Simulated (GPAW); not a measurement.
Crystal: TiP.

```
Ti P
1.0
     4.23391    0.00000    0.00000
    -2.11696    3.66667    0.00000
     0.00000    0.00000    4.87092
Ti P
2 2
Cartesian
  0.0000 2.4444 1.2177
  2.1170 1.2222 3.6532
  2.1170 1.2222 1.2177
  0.0000 2.4444 3.6532
```

The cell comes from a database or a generator and needn't be the stable form of this composition.

* Program: GPAW 26.7.0
* Task: relaxation of cell and atoms
* Functional: PBEsol
* Dispersion: D3(BJ)
* Potentials or basis: PAW data sets generated in the run's folder for this functional
* Cutoff: 600 eV
* Basis: pw
* k mesh: 5 × 5 × 4
* Occupations: fermi-dirac, width 0.05 eV
* Spin: no spin polarisation

At the start: pressure -7.0 GPa; volume 18.90 Å³/atom.

How do energy, volume and symmetry change on relaxing?

Over 6 steps the energy falls by 25.1 meV/atom and the volume is 17.71 Å³/atom (-6.3 %); space group P6_3/mmc (No. 194, to 0.05 Å).

Step by step:
```
step  energy change (eV)  largest force (eV/Å)  pressure (GPa)  volume (Å³)
   1              0.0000                0.0000           -6.98        75.62
   2             -0.0258                0.0000           -6.15        74.95
   3             -0.0986                0.0001            0.47        70.54
   4             -0.1000                0.0000           -0.02        70.83
   5             -0.1002                0.0000           -0.08        70.85
   6             -0.1005                0.0001           -0.09        70.83
```

Final structure:
```cif
data_structure
_symmetry_space_group_name_H-M 'P 1'
_symmetry_Int_Tables_number 1
_cell_length_a 4.1370
_cell_length_b 4.1370
_cell_length_c 4.7789
_cell_angle_alpha 90.000
_cell_angle_beta 90.000
_cell_angle_gamma 120.000
_cell_volume 70.83
loop_
_atom_site_label
_atom_site_type_symbol
_atom_site_fract_x
_atom_site_fract_y
_atom_site_fract_z
_atom_site_occupancy
Ti1 Ti 0.33333 0.66667 0.25000 1
Ti2 Ti 0.66667 0.33333 0.75000 1
P1 P 0.66667 0.33333 0.25000 1
P2 P 0.33333 0.66667 0.75000 1
```

Caveat: the real-space grid changes only in steps as the cell moves; pairwise dispersion overbinds metals, which lowers pressure and volume.

Cost: the PBEsol+D3(BJ) cell relaxation behind this (4 atoms in its input) needed 2.3 min of wall time on one thread of Arm Neoverse V1. The host was shared, so the time is rough.
